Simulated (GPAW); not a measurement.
A run of GPAW 26.7.0 is set up as follows.

Contents of run.py:

```python
from ase import Atoms
from ase.dft.bandgap import bandgap
from ase.io import write
from gpaw import GPAW, PW

atoms = Atoms(['Cu', 'F', 'F'],
              cell=[[3.747011, 0.0, 0.0],
                    [0.0, 3.747011, 0.0],
                    [0.0, 0.0, 3.607305]],
              scaled_positions=[[0.0, 0.0, 0.0],
                                [0.0, 0.5, 0.0],
                                [0.5, 0.0, 0.0]],
              pbc=True)

calc = GPAW(mode=PW(800),
            xc='TB09',
            kpts={'size': (6, 6, 6), 'gamma': True},
            occupations={'name': 'fermi-dirac', 'width': 0.05},
            nbands=25,
            convergence={'density': 1e-05, 'energy': 1e-05},
            eigensolver='cg',
            maxiter=150,
            txt='gpaw.txt')
atoms.calc = calc
energy = atoms.get_potential_energy()
calc.write('gs.gpw')
write('result.traj', atoms)
print('Fermi level:', round(calc.get_fermi_level(), 4), 'eV')
print(f'Gap: {bandgap(calc)[0]:.4f} eV, direct: {bandgap(calc, direct=True)[0]:.4f} eV')
```

Potentials or basis: GPAW PAW data sets for LDA (gpaw-data 1.2.1), pw.

Launch:

```bash
$ OMP_NUM_THREADS=1 python run.py
```

Task: What does it give for the band gap on the k mesh?

Result: None (metal or under the smearing width).

Caveat: a model potential gives levels but no total energy; an odd number of electrons without spin polarisation forces a metal; a magnetic or distorted state may lie lower; the run has no spin polarisation; semilocal functionals often make such compounds metallic where correlation or magnetic order opens a gap, which also shifts bond lengths.

Timing: the TB-mBJ single point behind this (3 atoms in its input) took 7 min of wall time on one thread of AMD EPYC 7R43 (Zen 3). The host was shared, so the time is rough.
